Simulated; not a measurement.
## Relaxation of Bi₂Pt

These are results of an electronic-structure code, DFT PBEsol, scalar-relativistic, plane waves, PAW, not measurements. Run with 420 eV cutoff, 12×12×12 k-mesh, Gaussian smearing of 0.10 eV, no spin polarisation.

What was changed in Al2Pt: Al → Bi on all its sites, cell and atoms relaxed.

Spin–orbit coupling is left out, which can shift energies with elements as heavy as these.

Command:

```bash
dft run input.yaml --threads 1 --pin off --max-ram 2560MiB --backend cpu --events-out ev --progress --plain --runs-dir out
```

Input:

```yaml
crystal:
  lattice:
    - [0.0, 3.3834920581, 3.3834920581]
    - [3.3834920581, 0.0, 3.3834920581]
    - [3.3834920581, 3.3834920581, 0.0]
  atoms:
    - { symbol: Bi, position: [0.25, 0.25, 0.25] }
    - { symbol: Bi, position: [0.75, 0.75, 0.75] }
    - { symbol: Pt, position: [0.0, 0.0, 0.0] }
basis:
  ecutwfc: 420
kpoints:
  mp_grid: { grid: [12, 12, 12] }
hamiltonian:
  xc: pbesol
scf:
  occupations: { method: gaussian, width: 0.1 }
output:
  forces: true
  stress: true
  eigenvalues: true
relax:
  adjacent_minimum: "off"
  f_tol: 0.01
  max_steps: 60
  cell: { stress_tol: 0.1 }
```

F is the free energy. Steps run on the plane waves of an earlier cell, but the last one, and at times one on the way, on a freshly chosen basis, so a repeated geometry can differ a little in energy.

Steps:

| step | F − F(1) (eV) | largest force component (eV/Å) | V (Å³/atom) | P (GPa) |
| --- | --- | --- | --- | --- |
| 1 | 0.0000 | 0.000 | 25.823 | -0.20 |
| 2 | 0.0000 | 0.000 | 25.689 | 0.31 |
| 3 | -0.0001 | 0.000 | 25.769 | 0.00 |
| 4 | -0.0001 | 0.000 | 25.769 | 0.00 |

Relaxed structure:

```xyz
3
Lattice="0.0000 3.3812 3.3812 3.3812 0.0000 3.3812 3.3812 3.3812 0.0000" Properties=species:S:1:pos:R:3 pbc="T T T"
Bi    1.6906    1.6906    1.6906
Bi    5.0717    5.0717    5.0717
Pt    0.0000    0.0000    0.0000
```

It takes space group Fm-3m (No. 225, cubic). The conventional cell has a = 6.762 Å, b = 6.762 Å, c = 6.762 Å, α = 90.00°, β = 90.00°, γ = 90.00°. Bi (site symmetry -43m) is surrounded by 4 Pt at 2.93 Å. Pt (site symmetry m-3m) is surrounded by 8 Bi at 2.93 Å.

The run converged. The run took 39 s on 1 thread of Arm Neoverse V1, with other jobs on the host, peak memory 0.43 GiB.